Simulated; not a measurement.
## WS2: stiffness from a series of strains

```
CELL_PARAMETERS angstrom
1.57900 0.91164 6.16333
-1.57900 0.91164 6.16333
0.00000 -1.82327 6.16333
ATOMIC_POSITIONS crystal
W 0.00000 0.00000 0.00000
S 0.75030 0.75030 0.75030
S 0.58100 0.58100 0.58100
```

Atoms are numbered in the order listed.

The cell is COD entry 9012192, as deposited and not checked against the literature; nothing was relaxed.

Spin–orbit coupling is left out, though it moves levels of the heavy atoms by tenths of an eV or more.

These are results of DFT, PBEsol, all-electron LAPW, scalar-relativistic, not measurements.

Sampling and basis: a Γ-centred 15×15×15 k mesh, Fermi–Dirac smearing of 0.03 eV, basis error target 1 meV/atom, no spin polarisation.

The strain is applied along the Cartesian axes of the cell as listed (the other components stay zero). Fractional coordinates are held (clamped ions).

σ is the change of stress from the unstrained cell, whose pressure is -0.58 GPa (positive in compression); in σ tension is positive, so slopes are stress–strain coefficients at that pressure.

Only quantities that a quadratic follows smoothly over the whole series are listed; rougher ones are left out.

```
    εzz  σzz (GPa)  σxx (GPa)
-0.0200      -6.43      -2.38
 0.0000       0.00       0.00
 0.0100       3.01       1.07
 0.0200       5.90       2.06
```

(1) Fit the series and read off the stiffness at zero strain.

(2) One run, at εzz = -0.0100, is withheld. Predict its row.

Results:

(1) Least-squares fits y = p0 + p1 x + p2 x² to the rows give σzz (GPa): p1 = 308, p2 = -660; σxx (GPa): p1 = 111, p2 = -400. So C33 = 308 GPa and C13 = 111 GPa, for these axes.

(2) The fits give -3.15, -1.15; the run gave -3.15, -1.15.

Cost: 5 timed runs behind this (inputs of 3 atoms) took 3.1 to 7.3 min of wall time each (median 3.1 min), on one thread of Arm Neoverse V2 or Intel Xeon 6975P-C (Granite Rapids). Launch command: `dft run input.yaml --threads 1 --pin off --max-ram 4096MiB --backend cpu --events-out ev --progress --plain --runs-dir out`. The hosts were shared, and the program was a development build.
